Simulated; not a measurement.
LiHg:

```xyz
2
Lattice="3.2870 0.0000 0.0000 0.0000 3.2870 0.0000 0.0000 0.0000 3.2870" Properties=species:S:1:pos:R:3 pbc="T T T"
Hg    1.6435    1.6435    1.6435
Li    0.0000    0.0000    0.0000
```

```yaml
Program: an electronic-structure code
Task: relaxation of cell and atoms
Functional: LDA
Potentials_or_basis: all-electron LAPW, scalar-relativistic
Basis_error_allowed: 0.001 eV/atom
k_mesh: 8 × 8 × 8
Occupations: fermi-dirac, width 0.05 eV
Spin: no spin polarisation
```

At the start: volume 17.76 Å³/atom.

Where does the relaxation end?

Over 5 steps the energy falls by 13.5 meV/atom and the volume is 16.39 Å³/atom (-7.7 %); space group Pm-3m (No. 221, to 0.05 Å).

Step by step:
| step | energy change (eV) | largest force (eV/Å) | volume (Å³) |
| --- | --- | --- | --- |
| 1 | 0.0000 | 0.0000 | 35.51 |
| 2 | -0.0241 | 0.0000 | 31.99 |
| 3 | -0.0268 | 0.0000 | 32.99 |
| 4 | -0.0270 | 0.0000 | 32.78 |
| 5 | -0.0270 | 0.0000 | 32.78 |

Final structure:
```
Hg Li
1.0
     3.20034    0.00000    0.00000
     0.00000    3.20034    0.00000
     0.00000    0.00000    3.20034
Hg Li
1 1
Direct
  0.50000 0.50000 0.50000
  0.00000 0.00000 0.00000
```

Cost: the LDA cell relaxation behind this (2 atoms in its input) took 15 s (wall time) on one thread of Arm Neoverse V2, with a peak memory of 0.28 GiB. Launch command: `dft run input.yaml --threads 1 --pin off --max-ram 3072MiB --backend cpu --events-out ev --progress --plain --runs-dir out`. The host was shared, and the program was a development build.
